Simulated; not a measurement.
**BP (F-43m), random displacements**

Theory: DFT r2SCAN, scalar-relativistic, plane waves, PAW. Cutoff 500 eV, Γ-centred 6×6×6 k-points, Gaussian smearing of 0.05 eV. No spin polarisation. Energies are free energies at this smearing, counted from the undisturbed cell; pressure is positive in compression.

The undisturbed cell (relaxed at this level):

```
CELL_PARAMETERS angstrom
4.53653 0.00000 0.00000
0.00000 -4.53653 0.00000
0.00000 0.00000 -4.53653
ATOMIC_POSITIONS crystal
B 0.00000 0.00000 0.00000
B 0.50000 0.50000 0.00000
B 0.50000 0.00000 0.50000
B 0.00000 0.50000 0.50000
P 0.75000 0.75000 0.75000
P 0.25000 0.25000 0.75000
P 0.25000 0.75000 0.25000
P 0.75000 0.25000 0.25000
```

The atoms are displaced (Å, in the unstrained cell):

```
atom ux uy uz
  B1   0.050   0.084   0.121
  B2   0.057  -0.073  -0.003
  B3  -0.171   0.092  -0.004
  B4  -0.013  -0.104  -0.073
  P5   0.075  -0.069  -0.026
  P6  -0.057   0.125   0.062
  P7   0.104  -0.014  -0.059
  P8  -0.045  -0.040  -0.019
```

Strain (Voigt, engineering shear): (0.0090, 0.0204, -0.0032, 0.0094, -0.0242, -0.0108).

What are the energy change, the stress and the forces?

ΔE = 238.2 meV/atom; stress (xx, yy, zz, yz, xz, xy; compression positive) (0.93, -1.13, 5.01, 3.99, 3.89, -1.12) GPa; gap on the mesh 0.25 eV.
```tsv
atom	Fx (eV/Å)	Fy	Fz
B1	-0.15	-1.67	-3.78
B2	-0.18	1.58	0.05
B3	4.68	-2.56	-0.79
B4	0.63	2.38	1.62
P5	-2.83	1.36	0.69
P6	0.50	-3.84	-1.10
P7	-3.38	2.25	2.97
P8	0.73	0.50	0.33
```

Cost: 1 run of about 0.9 core-minutes, on Arm Neoverse V2 (shared hosts).